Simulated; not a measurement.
## SrRu2As2: pressure against volume

SrRu2As2, I4/mmm, a = 4.202 Å, c = 11.384 Å. The structure is a Materials Project entry; whether it is the stable form wasn't checked. The program: PBE, PAW, 420 eV, Γ-centred 12×12×12 mesh on 5 atoms, Gaussian smearing 0.10 eV; no spin polarisation. Shape and atoms are relaxed at each volume; pressure is positive in compression.

| V (Å³/atom) | P (GPa) |
| --- | --- |
| 17.687 | 11.41 |
| 18.290 | 7.25 |
| 18.893 | 4.22 |
| 19.496 | 1.99 |
| 20.099 | 0.00 |
| 20.702 | -1.98 |
| 21.305 | -3.67 |
| 22.109 | ? |

Question: Take V0 = 20.099 Å³/atom, fit the third-order Birch–Murnaghan form to the other rows, and predict the missing pressure.

Answer: With the Eulerian strain f = ½[(V0/V)^(2/3) − 1] and y = P/[3f(1 + 2f)^(5/2)], the form is the line y = B0 + 1.5 B0 (B0′ − 4) f. Rows (f, y): 0.04448, 69.1; 0.03245, 63.6; 0.02106, 60.2; 0.01026, 61.5; -0.00976, 71.0; -0.01905, 70.8. Means f = 0.01324, y = 66.033; Σ(Δf)² = 0.002987, ΣΔfΔy = -0.2512; the slope is their ratio. y = 67.15 − 84.11 f GPa, so B0 = 67.2 GPa and B0′ = 4 + 2 × (-84.11)/(3 × 67.15) = 3.16. At V = 22.109, f = -0.03078, y = 69.74 and P = -5.49 GPa. The run gave -5.59 GPa, so the fit is 0.10 GPa too high, within the rms miss on the fitted rows (0.42 GPa). The form still works here, 22 % of the fitted range beyond its end. With a term in f² added B0′ becomes 0.86, so this figure hangs on the form.

Cost: 8 runs of about 26 core-minutes in all, on Arm Neoverse V1 (shared hosts).